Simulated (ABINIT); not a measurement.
TiSe2: single point with PBE

The system is TiSe2.

```
Se Ti
1.0
     3.53600    0.00000    0.00000
    -1.76800    3.06227    0.00000
     0.00000    0.00000    6.00400
Se Ti
2 1
Cartesian
  1.7680 1.0208 4.4718
  0.0000 2.0415 1.5322
  0.0000 0.0000 0.0000
```

```json
{
 "Program": "ABINIT 10.8.3 (patched build)",
 "Task": "single point",
 "Functional": "PBE",
 "Potentials or basis": "PseudoDojo NC SR PBE v0.5 standard",
 "Cutoff": "1170 eV",
 "k mesh": "9 × 9 × 5",
 "Occupations": "fermi-dirac, width 0.05 eV",
 "Spin": "no spin polarisation"
}
```

The pressure is 1.5 GPa. The largest force is 0.073 eV/Å. The band gap on the k mesh is none (metal or under the smearing width) and the valence electrons inside the program's atomic spheres are Se 13.25; Ti 9.45.

Forces in eV/Å, atoms in the order of the input:
```
Se   0.000  0.000 -0.073
Se   0.000  0.000  0.073
Ti   0.000  0.000  0.000
```

Stress tensor (GPa, compression positive):
```
1.08 0.00 0.00
0.00 1.08 0.00
0.00 0.00 2.19
```

Levels at points of the mesh, in eV from the Fermi level:
| k point | band 20 | band 21 | band 22 | band 23 | band 24 | band 25 |
| --- | --- | --- | --- | --- | --- | --- |
| (0.00, 0.00, 0.00) | 0.18 | 0.46 | 0.46 | 0.46 | 0.46 | 0.65 |

Wall time 6.3 min on 1 thread of Arm Neoverse V1, on a shared host, peak memory 0.21 GiB.

Caveat: this functional lacks dispersion, which binds the layers, so the pressure and a relaxed spacing across them are unreliable.
